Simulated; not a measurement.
## Ba6Lu2W3O18, one structure, two calculations

Cell: an entry of the Crystallography Open Database (COD), ions relaxed with PBE at fixed cell.

Space group R-3m:H (No. 166); a = 5.8490, c = 42.5650 Å, γ = 120.00°.

| site | Wyckoff | site symmetry | x | y | z |
| --- | --- | --- | --- | --- | --- |
| Ba1 | 6c | 3m | 0.0000 | 0.0000 | 0.1876 |
| Ba3 | 6c | 3m | 0.0000 | 0.0000 | 0.3638 |
| Ba5 | 6c | 3m | 0.0000 | 0.0000 | 0.0880 |
| Lu | 6c | 3m | 0.0000 | 0.0000 | 0.2752 |
| W9 | 3a | -3m | 0.0000 | 0.0000 | 0.0000 |
| W10 | 6c | 3m | 0.0000 | 0.0000 | 0.4490 |
| O12 | 18h | .m | 0.8405 | 0.1595 | 0.4701 |
| O18 | 18h | .m | 0.1767 | 0.8233 | 0.6926 |
| O24 | 18h | .m | 0.8450 | 0.1550 | 0.5818 |

One atom of each set is listed; the run and its k-mesh use a cell of 29 atoms with edges of 14.58, 14.58, 14.58 Å.

First run. Computed with an electronic-structure code: DFT, PBE, plane waves and PAW, scalar-relativistic, 420 eV cutoff, Γ-centred 4×4×4 k-points, Fermi–Dirac smearing 0.02 eV.

```tsv
site	V_zz (10²¹ V/m²)	η
Ba1	0.052	0.00
Ba3	-3.77	0.00
Ba5	-0.18	0.00
Lu	2.68	0.00
W9	2.70	0.00
W10	10.83	0.00
O12	-1.86	0.04
O18	0.78	0.12
O24	1.89	0.14
```

Second run. The same atoms and settings, except that the functional is r2SCAN and the cutoff is 500 eV.

Task: Given the first result, estimate the second.

Result: 

| site | V_zz | η | change of V_zz |
| --- | --- | --- | --- |
| Ba1 | 0.21 | 0.00 | +0.16 |
| Ba3 | -3.91 | 0.00 | -0.14 |
| Ba5 | -0.078 | 0.00 | +0.11 |
| Lu | 2.61 | 0.00 | -0.07 |
| W9 | 2.71 | 0.00 | +0.01 |
| W10 | 10.78 | 0.00 | -0.05 |
| O12 | -1.83 | 0.07 | +0.03 |
| O18 | 1.00 | 0.05 | +0.22 |
| O24 | 2.05 | 0.14 | +0.16 |

The largest change of V_zz is on O18, from 0.78 to 1.00. In per cent, |V_zz| changes by +4 on Ba, -2 on Lu, 0 to +1 on W, -2 to +27 on O (all sites that start above 0.5).

Without spin–orbit coupling the gradients at and beside Lu and W can be off by some per cent, at some sites by more. The database positions were far from equilibrium, so the relaxed structure may not be the compound's real one.
For the second run: The largest force is 0.5 eV/Å, so the atoms aren't at the calculated equilibrium and relaxing them would move these values.

Time and hardware: of two timed runs behind this (inputs of 29 atoms), the shorter needed 4.5 min of wall time and the longer 13 min, on one thread of Arm Neoverse V2. Launch command: `dft run input.yaml --threads 1 --pin off --max-ram 3072MiB --backend cpu --events-out ev --progress --plain --runs-dir out`. The hosts were shared with other jobs. The program was a development build.
